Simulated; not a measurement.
Space group P4/mmm (No. 123). a = 2.514 Å, b = 2.514 Å, c = 3.580 Å, α = 90.00°, β = 90.00°, γ = 90.00°
```csv
atom,site,symmetry,x,y,z
Fe,1a,4/mmm,0.0000,0.0000,0.0000
Ni,1d,4/mmm,0.5000,0.5000,0.5000
```

Equation of state of this FeNi structure (not necessarily the ground state), with shape and atoms relaxed at each volume where symmetry leaves them free. It has no gap at any of these volumes. The calculation used DFT PBE, scalar-relativistic, plane waves, PAW.

Plane waves to 420 eV, a k mesh through Γ of 16×16×12 on the computed 2-atom cell and Gaussian smearing (0.10 eV); collinear spin.

```
V (Å³/atom) E − E(largest V) (meV/atom) P (GPa)
      9.956                        62.19    31.33
     10.295                         7.14    21.22
     10.634                       -28.55    12.97
     10.974                       -48.75     6.14
     11.313                       -55.27     0.02
     11.653                       -49.60    -5.18
     11.992                       -33.87    -9.50
     12.444                         0.00   -14.19
```

**Question.** Fit a third-order Birch–Murnaghan equation to E(V).

**Answer.** V0 = 11.32 Å³/atom, B0 = 185 GPa, B0' = 4.1.

Only parallel moments were tried here.

Wall times with 2 atoms in the input, where recorded: PBE fixed-volume relaxation (7 runs), 83 s to 1.9 min each; PBE cell relaxation, 2.2 min. They ran on one thread of Arm Neoverse V1. The times give a sense of scale, and aren't a controlled comparison. The hosts were shared, so the times are rough. The program was a development build.
